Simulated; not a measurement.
## Squeezing and stretching VO₂

Reference cell: an entry of the Crystallography Open Database (COD), ions relaxed with PBE at fixed cell.

Space group Pnma (No. 62); a = 9.3900, b = 2.9300, c = 4.8900 Å.

| site | Wyckoff | site symmetry | x | y | z |
| --- | --- | --- | --- | --- | --- |
| V | 4c | .m. | 0.1391 | 0.2500 | 0.0768 |
| O5 | 4c | .m. | 0.7703 | 0.2500 | 0.1440 |
| O9 | 4c | .m. | 0.9690 | 0.2500 | 0.7987 |

One atom of each set is listed.

All values are calculated (DFT, PBE, plane waves and PAW, scalar-relativistic, collinear spin, 420 eV cutoff, Γ-centred 4×12×8 k-points, Fermi–Dirac smearing 0.05 eV), not measured. Start moments as typed (μB): 1 on each V, none on the rest.

The cell is scaled uniformly, and the ions relax again at each size.

```
V/V₀  pressure (GPa)
0.94             2.3
0.96               ?
0.98            -1.4
1.00            -3.0
1.02            -4.6
1.04            -5.9
1.06            -6.9
```

(1) Estimate the row at V/V₀ = 0.96 and the bulk modulus.

Answers

(1) pressure (GPa): 0.3. Worked: a parabola in ln(V/V₀) through the other 6 rows gives 0.3 GPa there. It crosses zero pressure at V/V₀ = 0.963, the equilibrium volume of this functional, where the bulk modulus is B = −dP/d ln V = 89 GPa. The shape of the cell is held, so in this non-cubic crystal both values are those of uniform scaling, and B is an upper bound to the hydrostatic one.

Semilocal functionals can leave a metal where correlation in the d or f shell opens a gap in the real compound, and that would change the values at and beside V. All moments are parallel here, as the start or the cell imposes; many such compounds order antiparallel, where fields and spin densities carried over to other atoms largely cancel. The magnetic order is the one that the run reached from its start moments, not necessarily the measured one.

Time and hardware: 7 timed runs behind this (inputs of 12 atoms) needed 2.5 to 4.3 min of wall time each (median 3.3 min), on 4 threads of Arm Neoverse V1. Launch command: `dft run input.yaml --threads 4 --pin off --max-ram 8192MiB --backend cpu --events-out ev --progress --plain --runs-dir out`. The hosts were shared with other jobs. The program was a development build.
